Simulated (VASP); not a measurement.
Set up this calculation in VASP 6.6.1, as the native input.

```
Task                   : core levels
Functional             : PBEsol
Potentials or basis    : VASP PAW PBE potentials, release 64 (Nb_pv, As, C)
Cutoff                 : 500 eV
k mesh                 : 10 × 10 × 3
Occupations            : methfessel-paxton, width 0.1 eV
Spin                   : no spin polarisation
Further INCAR settings : ALGO = Fast; EDIFF = 1e-06
```

The structure of Nb2AsC lies in POSCAR:

```
Nb2AsC
1.0
    3.3572416770      0.0000000000      0.0000000000
   -1.6786208380      2.9074565790      0.0000000000
    0.0000000000      0.0000000000     11.9319563700
Nb As C
4 2 2
Direct
    0.3333333300      0.6666666700      0.4053338400
    0.6666666700      0.3333333300      0.9053338400
    0.6666666700      0.3333333300      0.5946661600
    0.3333333300      0.6666666700      0.0946661600
    0.6666666700      0.3333333300      0.2500000000
    0.3333333300      0.6666666700      0.7500000000
    0.0000000000      0.0000000000      0.5000000000
    0.0000000000      0.0000000000      0.0000000000
```

The cell comes from a database or a generator and needn't be the stable form of this composition.

One way to write it, as run:

INCAR

```
  ALGO = Fast
  EDIFF = 1E-6
  ENCUT = 500
  GGA = PS
  ICORELEVEL = 1
  ISIF = 2
  ISMEAR = 1
  KPAR = 4
  LASPH = True
  LCHARG = False
  LREAL = False
  LWAVE = False
  NELM = 80
  PREC = Accurate
  SIGMA = 0.1
```

KPOINTS

```
k-points
0
Gamma
  10 10 3
```

Potentials or basis: VASP PAW PBE potentials, release 64 (Nb_pv, As, C).

Run with:

```sh
$ cat potpaw_PBE.64/Nb_pv/POTCAR potpaw_PBE.64/As/POTCAR potpaw_PBE.64/C/POTCAR > POTCAR
$ mpirun -np 4 vasp_std > vasp.out
```

It gave:

```yaml
Pressure: -5.4 GPa
Largest_force: 0.126 eV/Å
Band_gap_on_the_k_mesh: none (metal or under the smearing width)
```

Caveat: the PAW data sets were made with another functional, which shifts forces and pressure a little.

It took 71 s on 4 MPI ranks on Intel(R) Xeon(R) Platinum 8259CL CPU @ 2.50GHz (Skylake/Cascade Lake), with other jobs on the host, peak memory 0.28 GiB a rank.
